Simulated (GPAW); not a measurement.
TbTl in GPAW: convergence with k mesh

TbTl:

```xyz
2
Lattice="3.7600 0.0000 0.0000 0.0000 3.7600 0.0000 0.0000 0.0000 3.7600" Properties=species:S:1:pos:R:3 pbc="T T T"
Tl    1.8800    1.8800    1.8800
Tb    0.0000    0.0000    0.0000
```

```yaml
Program: GPAW 26.7.0
Task: convergence study
Functional: PBE
Potentials_or_basis: GPAW PAW data sets (gpaw-data 1.2.1)
Cutoff: 800 eV
Basis: pw
k_mesh: 2 × 2 × 2
Occupations: fermi-dirac, width 0.05 eV
Spin: collinear spin, ferromagnetic start
Starting_moments: "[0.0, 6.0] μB"
```

These are the settings of the first run; the series varies k mesh, with any setting tied to it.

Hardware: 1 thread of Intel(R) Xeon(R) 6975P-C (Granite Rapids), with other jobs on the host.

Question: The values tried are 2 × 2 × 2, 3 × 3 × 3, 4 × 4 × 4, 5 × 5 × 5, 6 × 6 × 6, 7 × 7 × 7, 8 × 8 × 8, 10 × 10 × 10, loosest first. From which on does the pressure stay within 0.1 GPa of the tightest run that finished?

Answer: From 5 × 5 × 5 on.

```
      k mesh  energy less the tightest run, at zero smearing (meV/atom)  pressure (GPa)  largest site moment (μB)  SCF cycles  CPU time (s)  peak memory (GiB)
   2 × 2 × 2                                                    -344.66            2.61                      6.02          21            17                0.2
   3 × 3 × 3                                                     -74.14            3.18                      5.75          20            16                0.2
   4 × 4 × 4                                                       4.86            3.92                      5.77          17            25               0.22
   5 × 5 × 5                                                      -0.11            3.56                      5.78          17            26               0.22
   6 × 6 × 6                                                       9.56            3.55                      5.75          17            44               0.25
   7 × 7 × 7                                                       3.38            3.45                      5.74          17            45               0.25
   8 × 8 × 8                                                      -5.02            3.55                      5.75          17            77                0.3
10 × 10 × 10                                                       0.00            3.52                      5.75          17           120               0.37
```

Against the tightest run, the largest site moment stays within 0.02 μB from 6 × 6 × 6 on. Not settled before the last step: the energy (to 1 meV/atom). Meshes of other sizes hit other points, so gaps and Fermi surfaces needn't settle smoothly. The tightest run that finished is the yardstick and may itself not be fully converged.

Caveat, for the tightest run too: one-centre terms of the f shell are cut off; the magnetic or orbital state may not be the lowest; without U or exact exchange the f levels are misplaced, which can close gaps and shift moments and volumes. Spin-orbit coupling is left out, which matters for the levels of Tb, Tl.
